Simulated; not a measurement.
# SiP2O7: gradients and densities at the nuclei

What field gradients would nuclear probes meet in SiP2O7? The gradients are computed first, then checked by further runs. The cell is a computed entry of the Materials Project. Planned: a single point, then r2SCAN.

Program: an electronic-structure code. Level of theory: DFT, PBE, plane-wave PAW, default files, scalar-relativistic, as far as a step names no other. These are calculated values, not measurements.

1 further run of the same task is left out (it didn't finish).

## 1. The structure to begin with

Symmetry: Pa-3, No. 205, cubic system. Conventional cell: a = 7.734 Å, b = 7.734 Å, c = 7.734 Å, α = 90.00°, β = 90.00°, γ = 90.00°. Si (site symmetry -3) has 6 O at 1.76 Å as nearest neighbours. P (site symmetry 3) has 4 O at 1.51 to 1.59 Å as nearest neighbours. Around O (site symmetry 1) lie 1 P at 1.51 Å. O (site symmetry -3) is surrounded by 2 P at 1.59 Å.

Structure file:

```
CELL_PARAMETERS angstrom
7.73367 0.00000 0.00000
0.00000 7.73367 0.00000
0.00000 0.00000 7.73367
ATOMIC_POSITIONS crystal
Si 0.00000 0.00000 0.00000
Si 0.50000 0.00000 0.50000
Si 0.50000 0.50000 0.00000
Si 0.00000 0.50000 0.50000
P 0.61901 0.88099 0.11901
P 0.88099 0.11901 0.61901
P 0.11901 0.61901 0.88099
P 0.38099 0.38099 0.38099
P 0.61901 0.61901 0.61901
P 0.88099 0.38099 0.11901
P 0.11901 0.88099 0.38099
P 0.38099 0.11901 0.88099
O 0.93910 0.19524 0.10123
O 0.43910 0.30476 0.89877
O 0.06090 0.69524 0.39877
O 0.30476 0.89877 0.43910
O 0.39877 0.06090 0.69524
O 0.89877 0.43910 0.30476
O 0.19524 0.10123 0.93910
O 0.10123 0.93910 0.19524
O 0.69524 0.39877 0.06090
O 0.80476 0.60123 0.56090
O 0.60123 0.56090 0.80476
O 0.56090 0.80476 0.60123
O 0.50000 0.50000 0.50000
O 0.00000 0.50000 0.00000
O 0.00000 0.00000 0.50000
O 0.50000 0.00000 0.00000
O 0.43910 0.19524 0.39877
O 0.39877 0.43910 0.19524
O 0.19524 0.39877 0.43910
O 0.30476 0.60123 0.93910
O 0.89877 0.06090 0.80476
O 0.80476 0.89877 0.06090
O 0.10123 0.56090 0.69524
O 0.60123 0.93910 0.30476
O 0.69524 0.10123 0.56090
O 0.93910 0.30476 0.60123
O 0.56090 0.69524 0.10123
O 0.06090 0.80476 0.89877
```

## 2. Single point at the given positions

File input.yaml:

```yaml
crystal:
  lattice:
    - [7.733667, 0.0, 0.0]
    - [0.0, 7.733667, 0.0]
    - [0.0, 0.0, 7.733667]
  atoms:
    - { symbol: Si, position: [0.0, 0.0, 0.0] }
    - { symbol: Si, position: [0.5, 0.0, 0.5] }
    - { symbol: Si, position: [0.5, 0.5, 0.0] }
    - { symbol: Si, position: [0.0, 0.5, 0.5] }
    - { symbol: P, position: [0.619006, 0.880994, 0.119006] }
    - { symbol: P, position: [0.880994, 0.119006, 0.619006] }
    - { symbol: P, position: [0.119006, 0.619006, 0.880994] }
    - { symbol: P, position: [0.380994, 0.380994, 0.380994] }
    - { symbol: P, position: [0.619006, 0.619006, 0.619006] }
    - { symbol: P, position: [0.880994, 0.380994, 0.119006] }
    - { symbol: P, position: [0.119006, 0.880994, 0.380994] }
    - { symbol: P, position: [0.380994, 0.119006, 0.880994] }
    - { symbol: O, position: [0.9391, 0.195244, 0.101233] }
    - { symbol: O, position: [0.4391, 0.304756, 0.898767] }
    - { symbol: O, position: [0.0609, 0.695244, 0.398767] }
    - { symbol: O, position: [0.304756, 0.898767, 0.4391] }
    - { symbol: O, position: [0.398767, 0.0609, 0.695244] }
    - { symbol: O, position: [0.898767, 0.4391, 0.304756] }
    - { symbol: O, position: [0.195244, 0.101233, 0.9391] }
    - { symbol: O, position: [0.101233, 0.9391, 0.195244] }
    - { symbol: O, position: [0.695244, 0.398767, 0.0609] }
    - { symbol: O, position: [0.804756, 0.601233, 0.5609] }
    - { symbol: O, position: [0.601233, 0.5609, 0.804756] }
    - { symbol: O, position: [0.5609, 0.804756, 0.601233] }
    - { symbol: O, position: [0.5, 0.5, 0.5] }
    - { symbol: O, position: [0.0, 0.5, 0.0] }
    - { symbol: O, position: [0.0, 0.0, 0.5] }
    - { symbol: O, position: [0.5, 0.0, 0.0] }
    - { symbol: O, position: [0.4391, 0.195244, 0.398767] }
    - { symbol: O, position: [0.398767, 0.4391, 0.195244] }
    - { symbol: O, position: [0.195244, 0.398767, 0.4391] }
    - { symbol: O, position: [0.304756, 0.601233, 0.9391] }
    - { symbol: O, position: [0.898767, 0.0609, 0.804756] }
    - { symbol: O, position: [0.804756, 0.898767, 0.0609] }
    - { symbol: O, position: [0.101233, 0.5609, 0.695244] }
    - { symbol: O, position: [0.601233, 0.9391, 0.304756] }
    - { symbol: O, position: [0.695244, 0.101233, 0.5609] }
    - { symbol: O, position: [0.9391, 0.304756, 0.601233] }
    - { symbol: O, position: [0.5609, 0.695244, 0.101233] }
    - { symbol: O, position: [0.0609, 0.804756, 0.898767] }
kpoints:
  mp_grid: { grid: [3, 3, 3] }
scf:
  occupations: { method: fermi_dirac, width: 0.02 }
hamiltonian:
  xc: pbe
  pseudopotentials: { kind: paw }
output:
  forces: true
  stress: true
  populations: true
  efg: { quadrupole_moments_barn: { O: -0.02558 }, contact_densities: true }
```

Started as:

```sh
$ dft run input.yaml --threads 1 --pin off --max-ram 2560MiB --backend cpu --events-out ev --progress --plain --runs-dir out
```

Output:

```text
Warning: RAYON_NUM_THREADS=1 ignored (pool sized by the plan → 1); use --threads N
Engine: dft, aarch64-unknown-linux-gnu
Pseudopotentials: kind: paw
Pseudopotential: Si, paw, valence charge 4, recommended cutoff 420 eV (normal), Si.paw
Pseudopotential: P, paw, valence charge 5, recommended cutoff 420 eV (normal), P.paw
Pseudopotential: O, paw, valence charge 6, recommended cutoff 420 eV (normal), O.paw
Functional definition: PBE
  parameter kappa = 0.804
  parameter beta = 0.06672455060314922
  exchange = pbe_x(kappa = kappa, mu = beta*pi^2/3)
  correlation = pbe_c(beta = beta)
Crystal: 40 atoms, lattice volume = 462.548 Å³
Basis set: ecut = 420 eV, 9045 PW (Γ), exchange–correlation on 108×108×108 points (8 copies of the dense FFT grid, shifted against one another)
Bands: 152, of which v1, the nominal top of the filled ones, is band 112 counted from 1 (111 counted from 0)
Symmetry: 24 space group operations
Space group: Pa-3 (ITA 205), of the structure as read, at distance tolerance 7.7e-5 Å
k-points: 4 of 27
Non-local potential: Si, projectors of the file, l = 0: 2, l = 1: 2, l = 2: 2
Non-local potential: P, projectors of the file, l = 0: 2, l = 1: 2, l = 2: 2
Non-local potential: O, projectors of the file, l = 0: 2, l = 1: 2, l = 2: 1
PAW form: soft (Blöchl's): semilocal exchange-correlation on the pseudo side does not see the compensation charge
PAW one-centre angular grid: Si, 110 points (default); XC on 64 Gauss nodes
PAW one-centre angular grid: P, 110 points (default); XC on 64 Gauss nodes
PAW one-centre angular grid: O, 110 points (default); XC on 64 Gauss nodes
Initial density: superposition of atomic densities (neutral atoms: chi_scale 0, normalization atom), corrected by the library's trained network
Initial wavefunctions: pseudopotential atomic-orbital guess
Functional: x = pbe(κ = 0.804, μ = 0.2195149727645171), c = pbe(β = 0.06672455060314922)
SCF iter   1: F=—  HF=-24497.231670 eV  |F-HF|=—  |Δ(HF+E_count)|=         —  Δρ=2.49e-3  dr2=1.74e-2  ethr=1.77e-3  ⟨swp⟩=7.5  Hψ=3193  notcnv=0  defer=90
preconditioner: auto → Resta (q_TF=auto, 2.418 Å⁻¹)  ε∞=3.2  [insulator: Δε(μ)=5.515 eV  Ē_g=17.380 eV  σ=0.020 eV  W_gap=1.00  n_scr=92 (ndim 8)  ℏωp=25.8 eV  f_vac=0.153  D(μ)=0.00/eV (n_scr^D=0)  ε∞_Penn≈3.2]
SCF iter   2: F=—  HF=-24497.234068 eV  |F-HF|=—  |Δ(HF+E_count)|=   2.40e-3  Δρ=1.06e-3  dr2=2.26e-3  ethr=7.76e-6  ⟨swp⟩=3.0  Hψ=1217  notcnv=0  defer=131
SCF iter   3: F=—  HF=-24497.237409 eV  |F-HF|=—  |Δ(HF+E_count)|=   3.34e-3  Δρ=4.21e-4  dr2=5.40e-4  ethr=1.01e-6  ⟨swp⟩=2.0  Hψ=811  notcnv=0  defer=131
SCF iter   4: F=—  HF=-24497.238213 eV  |F-HF|=—  |Δ(HF+E_count)|=   8.03e-4  Δρ=1.20e-4  dr2=6.47e-5  ethr=2.41e-7  ⟨swp⟩=2.0  Hψ=876  notcnv=0  defer=131
SCF iter   5: F=—  HF=-24497.239327 eV  |F-HF|=—  |Δ(HF+E_count)|=   1.11e-3  Δρ=5.17e-5  dr2=1.13e-5  ethr=2.89e-8  ⟨swp⟩=3.0  Hψ=959  notcnv=0  defer=131
SCF iter   6: F=—  HF=-24497.239336 eV  |F-HF|=—  |Δ(HF+E_count)|=   9.16e-6  Δρ=1.36e-5  dr2=1.05e-6  ethr=5.03e-9  ⟨swp⟩=2.5  Hψ=833  notcnv=0  defer=131
SCF iter   7: F=-24497.239337 eV  HF=-24497.239337 eV  |F-HF|=6.92e-8  |Δ(HF+E_count)|=   1.01e-6  Δρ=3.13e-6  dr2=3.81e-8  ethr=4.46e-11  ⟨swp⟩=17.2  Hψ=4898  notcnv=0
SCF 1 converged in 7 iterations: F = -24497.239337 eV  dr2 = 3.81e-8
SCF converged after 7 iterations
Free energy (F): -24497.239337 eV
Harris-Foulkes:  -24497.239337 eV  (|F-HF|=6.92e-8)
Internal energy: -24497.239337 eV  (E = F + TS)
E sigma→0 (E₀):  -24497.239337 eV
Fermi energy:    6.607316 eV
--- Per-component energies (eV) ---
  E_band       = -893.900643
  E_kinetic    = 5818.881098
  E_local      = -13859.196796  (includes V_loc(G=0)·N_el)
  E_nonlocal   = 1672.775829
  E_hartree    = 4958.357238
  E_xc         = -2798.825591
  E_vxc        = -3338.284569  (∫ρ·V_xc dr)
  E_paw        = -11059.996511  (= ΣΔE_a)
  E_vpaw       = -1104.863567  (= ΣTr[D̂ρ^β])
  E_aug_tail   = 0.071322  (compensation charges beyond the density's cutoff)
  E_ewald      = -9229.305927
  E_smearing   = -0.000000  (= −TS)
  E_closure    = -0.000000  (closes the sum)
  Σ components = -24497.239337   (vs F -24497.239337, Δ=0.00e0)
--- Forces (eV/Å), atoms counted from 1 ---
  atom   1  Si     0.00000000    -0.00000000    -0.00000000
  atom   2  Si     0.00000000    -0.00000000    -0.00000000
  atom   3  Si     0.00000000    -0.00000000     0.00000000
  atom   4  Si     0.00000000    -0.00000000    -0.00000000
  atom   5  P     -0.02591488     0.02591488    -0.02591488
  atom   6  P      0.02591488    -0.02591488    -0.02591488
  atom   7  P     -0.02591488    -0.02591488     0.02591488
  atom   8  P      0.02591488     0.02591488     0.02591488
  atom   9  P     -0.02591488    -0.02591488    -0.02591488
  atom  10  P      0.02591488     0.02591488    -0.02591488
  atom  11  P     -0.02591488     0.02591488     0.02591488
  atom  12  P      0.02591488    -0.02591488     0.02591488
  atom  13  O      0.03897061    -0.13026915     0.01064234
  atom  14  O      0.03897061     0.13026915    -0.01064234
  atom  15  O     -0.03897061    -0.13026915    -0.01064234
  atom  16  O      0.13026915    -0.01064234     0.03897061
  atom  17  O     -0.01064234    -0.03897061    -0.13026915
  atom  18  O     -0.01064234     0.03897061     0.13026915
  atom  19  O     -0.13026915     0.01064234     0.03897061
  atom  20  O      0.01064234     0.03897061    -0.13026915
  atom  21  O     -0.13026915    -0.01064234    -0.03897061
  atom  22  O      0.13026915     0.01064234    -0.03897061
  atom  23  O      0.01064234    -0.03897061     0.13026915
  atom  24  O     -0.03897061     0.13026915     0.01064234
  atom  25  O      0.00000000    -0.00000000    -0.00000000
  atom  26  O      0.00000000    -0.00000000     0.00000000
  atom  27  O      0.00000000    -0.00000000    -0.00000000
  atom  28  O      0.00000000    -0.00000000     0.00000000
  atom  29  O      0.03897061    -0.13026915    -0.01064234
  atom  30  O     -0.01064234     0.03897061    -0.13026915
  atom  31  O     -0.13026915    -0.01064234     0.03897061
  atom  32  O      0.13026915     0.01064234     0.03897061
  atom  33  O     -0.01064234    -0.03897061     0.13026915
  atom  34  O      0.13026915    -0.01064234    -0.03897061
  atom  35  O      0.01064234    -0.03897061    -0.13026915
  atom  36  O      0.01064234     0.03897061     0.13026915
  atom  37  O     -0.13026915     0.01064234    -0.03897061
  atom  38  O      0.03897061     0.13026915     0.01064234
  atom  39  O     -0.03897061    -0.13026915     0.01064234
  atom  40  O     -0.03897061     0.13026915    -0.01064234
  max |Σ_I F_I| component: 6.25e-17 eV/Å
--- Stress (GPa, compression-positive) ---
        1.087361      -0.000000       0.000000
       -0.000000       1.087361       0.000000
        0.000000       0.000000       1.087361
  P = ⅓ Tr σ = 1.0874 GPa (10.874 kbar)
--- PAW observables at the nuclei: V_zz in 10²¹ V/m², potentials from the cell's mean, atoms counted from 1 ---
  atom   1  Si V_zz =    +0.016888   η = 0.0000   by run symmetry: allowed
            electrostatic potential = -1353.395899 V   contact ρ = 12797.158848 e/Å³
  atom   2  Si V_zz =    +0.016888   η = 0.0000   by run symmetry: allowed
            electrostatic potential = -1353.395899 V   contact ρ = 12797.158848 e/Å³
  atom   3  Si V_zz =    +0.016888   η = 0.0000   by run symmetry: allowed
            electrostatic potential = -1353.395899 V   contact ρ = 12797.158848 e/Å³
  atom   4  Si V_zz =    +0.016888   η = 0.0000   by run symmetry: allowed
            electrostatic potential = -1353.395899 V   contact ρ = 12797.158848 e/Å³
  atom   5  P  V_zz =    +4.639989   η = 0.0000   by run symmetry: allowed
            electrostatic potential = -1487.532256 V   contact ρ = 16004.925936 e/Å³
  atom   6  P  V_zz =    +4.639989   η = 0.0000   by run symmetry: allowed
            electrostatic potential = -1487.532256 V   contact ρ = 16004.925936 e/Å³
  atom   7  P  V_zz =    +4.639989   η = 0.0000   by run symmetry: allowed
            electrostatic potential = -1487.532256 V   contact ρ = 16004.925936 e/Å³
  atom   8  P  V_zz =    +4.639989   η = 0.0000   by run symmetry: allowed
            electrostatic potential = -1487.532256 V   contact ρ = 16004.925936 e/Å³
  atom   9  P  V_zz =    +4.639989   η = 0.0000   by run symmetry: allowed
            electrostatic potential = -1487.532256 V   contact ρ = 16004.925936 e/Å³
  atom  10  P  V_zz =    +4.639989   η = 0.0000   by run symmetry: allowed
            electrostatic potential = -1487.532256 V   contact ρ = 16004.925936 e/Å³
  atom  11  P  V_zz =    +4.639989   η = 0.0000   by run symmetry: allowed
            electrostatic potential = -1487.532256 V   contact ρ = 16004.925936 e/Å³
  atom  12  P  V_zz =    +4.639989   η = 0.0000   by run symmetry: allowed
            electrostatic potential = -1487.532256 V   contact ρ = 16004.925936 e/Å³
  atom  13  O  V_zz =   +13.405464   η = 0.1075   by run symmetry: allowed   C_q = -8.2916 MHz
            electrostatic potential = -620.001127 V   contact ρ = 2153.806037 e/Å³
  atom  14  O  V_zz =   +13.405464   η = 0.1075   by run symmetry: allowed   C_q = -8.2916 MHz
            electrostatic potential = -620.001127 V   contact ρ = 2153.806037 e/Å³
  atom  15  O  V_zz =   +13.405464   η = 0.1075   by run symmetry: allowed   C_q = -8.2916 MHz
            electrostatic potential = -620.001127 V   contact ρ = 2153.806037 e/Å³
  atom  16  O  V_zz =   +13.405464   η = 0.1075   by run symmetry: allowed   C_q = -8.2916 MHz
            electrostatic potential = -620.001127 V   contact ρ = 2153.806037 e/Å³
  atom  17  O  V_zz =   +13.405464   η = 0.1075   by run symmetry: allowed   C_q = -8.2916 MHz
            electrostatic potential = -620.001127 V   contact ρ = 2153.806037 e/Å³
  atom  18  O  V_zz =   +13.405464   η = 0.1075   by run symmetry: allowed   C_q = -8.2916 MHz
            electrostatic potential = -620.001127 V   contact ρ = 2153.806037 e/Å³
  atom  19  O  V_zz =   +13.405464   η = 0.1075   by run symmetry: allowed   C_q = -8.2916 MHz
            electrostatic potential = -620.001127 V   contact ρ = 2153.806037 e/Å³
  atom  20  O  V_zz =   +13.405464   η = 0.1075   by run symmetry: allowed   C_q = -8.2916 MHz
            electrostatic potential = -620.001127 V   contact ρ = 2153.806037 e/Å³
  atom  21  O  V_zz =   +13.405464   η = 0.1075   by run symmetry: allowed   C_q = -8.2916 MHz
            electrostatic potential = -620.001127 V   contact ρ = 2153.806037 e/Å³
  atom  22  O  V_zz =   +13.405464   η = 0.1075   by run symmetry: allowed   C_q = -8.2916 MHz
            electrostatic potential = -620.001127 V   contact ρ = 2153.806037 e/Å³
  atom  23  O  V_zz =   +13.405464   η = 0.1075   by run symmetry: allowed   C_q = -8.2916 MHz
            electrostatic potential = -620.001127 V   contact ρ = 2153.806037 e/Å³
  atom  24  O  V_zz =   +13.405464   η = 0.1075   by run symmetry: allowed   C_q = -8.2916 MHz
            electrostatic potential = -620.001127 V   contact ρ = 2153.806037 e/Å³
  atom  25  O  V_zz =   +16.649199   η = 0.0000   by run symmetry: allowed   C_q = -10.2979 MHz
            electrostatic potential = -618.716137 V   contact ρ = 2152.470276 e/Å³
  atom  26  O  V_zz =   +16.649199   η = 0.0000   by run symmetry: allowed   C_q = -10.2979 MHz
            electrostatic potential = -618.716137 V   contact ρ = 2152.470276 e/Å³
  atom  27  O  V_zz =   +16.649199   η = 0.0000   by run symmetry: allowed   C_q = -10.2979 MHz
            electrostatic potential = -618.716137 V   contact ρ = 2152.470276 e/Å³
  atom  28  O  V_zz =   +16.649199   η = 0.0000   by run symmetry: allowed   C_q = -10.2979 MHz
            electrostatic potential = -618.716137 V   contact ρ = 2152.470276 e/Å³
  atom  29  O  V_zz =   +13.405464   η = 0.1075   by run symmetry: allowed   C_q = -8.2916 MHz
            electrostatic potential = -620.001127 V   contact ρ = 2153.806037 e/Å³
  atom  30  O  V_zz =   +13.405464   η = 0.1075   by run symmetry: allowed   C_q = -8.2916 MHz
            electrostatic potential = -620.001127 V   contact ρ = 2153.806037 e/Å³
  atom  31  O  V_zz =   +13.405464   η = 0.1075   by run symmetry: allowed   C_q = -8.2916 MHz
            electrostatic potential = -620.001127 V   contact ρ = 2153.806037 e/Å³
  atom  32  O  V_zz =   +13.405464   η = 0.1075   by run symmetry: allowed   C_q = -8.2916 MHz
            electrostatic potential = -620.001127 V   contact ρ = 2153.806037 e/Å³
  atom  33  O  V_zz =   +13.405464   η = 0.1075   by run symmetry: allowed   C_q = -8.2916 MHz
            electrostatic potential = -620.001127 V   contact ρ = 2153.806037 e/Å³
  atom  34  O  V_zz =   +13.405464   η = 0.1075   by run symmetry: allowed   C_q = -8.2916 MHz
            electrostatic potential = -620.001127 V   contact ρ = 2153.806037 e/Å³
  atom  35  O  V_zz =   +13.405464   η = 0.1075   by run symmetry: allowed   C_q = -8.2916 MHz
            electrostatic potential = -620.001127 V   contact ρ = 2153.806037 e/Å³
  atom  36  O  V_zz =   +13.405464   η = 0.1075   by run symmetry: allowed   C_q = -8.2916 MHz
            electrostatic potential = -620.001127 V   contact ρ = 2153.806037 e/Å³
  atom  37  O  V_zz =   +13.405464   η = 0.1075   by run symmetry: allowed   C_q = -8.2916 MHz
            electrostatic potential = -620.001127 V   contact ρ = 2153.806037 e/Å³
  atom  38  O  V_zz =   +13.405464   η = 0.1075   by run symmetry: allowed   C_q = -8.2916 MHz
            electrostatic potential = -620.001127 V   contact ρ = 2153.806037 e/Å³
  atom  39  O  V_zz =   +13.405464   η = 0.1075   by run symmetry: allowed   C_q = -8.2916 MHz
            electrostatic potential = -620.001127 V   contact ρ = 2153.806037 e/Å³
  atom  40  O  V_zz =   +13.405464   η = 0.1075   by run symmetry: allowed   C_q = -8.2916 MHz
            electrostatic potential = -620.001127 V   contact ρ = 2153.806037 e/Å³
--- Band table (eV) ---
[... 4 lines left out ...]
--- Löwdin populations: 40 sites ---
  site symbol       q [e]
     0     Si      2.3020
     1     Si      2.3020
     2     Si      2.3020
     3     Si      2.3020
     4      P      2.7378
     5      P      2.7378
     6      P      2.7378
     7      P      2.7378
     8      P      2.7378
     9      P      2.7378
    10      P      2.7378
    11      P      2.7378
    12      O      6.7549
    13      O      6.7549
    14      O      6.7549
    15      O      6.7549
    16      O      6.7549
    17      O      6.7549
    18      O      6.7549
    19      O      6.7549
    20      O      6.7549
    21      O      6.7549
    22      O      6.7549
    23      O      6.7549
    24      O      6.7593
    25      O      6.7593
    26      O      6.7593
    27      O      6.7593
    28      O      6.7549
    29      O      6.7549
    30      O      6.7549
    31      O      6.7549
    32      O      6.7549
    33      O      6.7549
    34      O      6.7549
    35      O      6.7549
    36      O      6.7549
    37      O      6.7549
    38      O      6.7549
    39      O      6.7549
  spilling = 0.016677 (of n_electrons = 224.000000)
```

Wall time 46 s (1 thread of Arm Neoverse V1, shared host); peak memory 0.88 GiB.

The run ends with gap on the mesh 5.51 eV, largest force 0.136 eV/Å, pressure 1.1 GPa.

Like atoms gathered into sites:

```tsv
site	atoms	first shell	V_zz (10²¹ V/m²)	η	C_Q (MHz)
Si	1, 2, 3, 4	6 O at 1.76 Å	0.017	0.00	–
P	5, 6, 7, 8, …	4 O at 1.51–1.59 Å	4.64	0.00	–
O13	13, 14, 15, 16, …	1 P at 1.51 Å, 1 Si at 1.76 Å, angle 159°	13.41	0.11	-8.29 (¹⁷O)
O25	25, 26, 27, 28	2 P at 1.59 Å, angle 180°	16.65	0.00	-10.3 (¹⁷O)
```

C_Q = eQV_zz/h, which is 24.18 MHz for Q = 1 b and V_zz = 10²¹ V/m²; η = (V_xx − V_yy)/V_zz. Q values from Pyykkö, Mol. Phys. 116, 1328 (2018). A dash under C_Q marks elements without a common quadrupolar isotope.

Direction of the V_zz axis (Cartesian unit vector):

```csv
site,atom,x,y,z
P,5,-0.58,0.58,-0.58
O13,13,-0.26,0.94,0.20
O25,25,0.58,0.58,0.58
```

(Part 1 of 2 ends here.)
